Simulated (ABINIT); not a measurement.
A run of ABINIT 10.8.3 (patched build) is set up as follows.

run.abi

```
pp_dirpath "./"
pseudos "Zr.LDA_PW-JTH.xml, O.LDA_PW-JTH.xml"

acell 3.5992763378 3.5992763378 3.5992763378 Angstrom
rprim
     0.0000000000     0.7071067812     0.7071067812
     0.7071067812     0.0000000000     0.7071067812
     0.7071067812     0.7071067812     0.0000000000
ntypat 2
znucl 40 8
natom 3
typat 1 2 2
xred
     0.0000000000     0.0000000000     0.0000000000
     0.7500000000     0.7500000000     0.7500000000
     0.2500000000     0.2500000000     0.2500000000

ecut 23.0
pawecutdg 45.0

kptopt 1
ngkpt 4 4 4
nshiftk 1
shiftk 0.0 0.0 0.0

ixc 7

nband 16
occopt 3
tsmear 0.05 eV

nstep 100
tolvrs 1.0e-9

iomode 3
prtwf 0
prtden 0
prteig 0
prtebands 0
```

Potentials or basis: JTH PAW LDA v2.0.

The run is started by

```console
$ abinit run.abi > log 2>&1
```

(1) Estimate the band gap on the k mesh.

(2) What does it give for the pressure?

Results:

(1) 3.24 eV, indirect (least direct gap 3.65 eV).

(2) -10.1 GPa.

Caveat: the k mesh is coarse (spacing up to 0.53 Å⁻¹), so the values aren't converged.

Run time: the LDA single point behind this (3 atoms in its input) took 4.7 s on one thread of Arm Neoverse V2. The host was shared with other jobs.
